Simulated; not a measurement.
# SnAs: experiment and calculation

**Measured values to compare with.**

“SnAs: a 4K weak type-II superconductor with non-trivial band topology”, 2021, arxiv:2109.10527 reports, for a powder of SnAs: lattice constant a 5.721 ± 0.001 Å.

The runs below are set against these values where they give the same quantity.

Method: DFT PBEsol, scalar-relativistic, plane waves, PAW.

Settings: cutoff 420 eV, Γ-centred mesh 12×12×12 on the computed 2-atom cell, Gaussian smearing of 0.10 eV; no spin polarisation.

Relaxed structure, symmetry kept:

```
CELL_PARAMETERS angstrom
0.00000 2.85649 2.85649
2.85649 0.00000 2.85649
2.85649 2.85649 0.00000
ATOMIC_POSITIONS crystal
Sn 0.00000 0.00000 0.00000
As 0.50000 0.50000 0.50000
```

```
Space group                                                       : Fm-3m (No. 225)
Volume per atom                                                   : 157.3 bohr³
Formation energy from the elements' standard states (uncorrected) : -0.092 eV/atom
Kohn–Sham band gap                                                : none (metal)
Density of states at the Fermi level                              : 0.65 states/eV per cell
Löwdin character within 0.5 eV of the Fermi level                 : As 4p 44 %, Sn 5p 30 %, Sn 5s 20 %
Bulk modulus                                                      : 73 GPa
Its pressure derivative                                           : 4.8
Bader charges (e)                                                 : Sn (1 in the cell) 0.65, As (1 in the cell) -0.65
```

A measured lattice constant a of SnAs is 5.721 Å (powder; the paper above); the calculated 5.713 Å misses it by -0.1 %. 3 values of this kind are on record (5.721 to 5.72513 Å); this one was drawn at random among those near their median, those with a stated uncertainty first. The calculation is for 0 K without zero-point motion.

Run times: 8 of the runs behind this (inputs of 2 atoms) took 1.5 to 24 s of wall time each (median 4.2 s), on 1 to 4 threads of Arm Neoverse V1 or virtual AMD Turin (Zen 5), where recorded. Among them: PBEsol single point (5 runs), 1.5 to 17 s each on one thread; PBEsol cell relaxation, 14 s on one thread. The times give a sense of scale, and aren't a controlled comparison. Some hosts were shared, so the times are rough. The program was a development build.
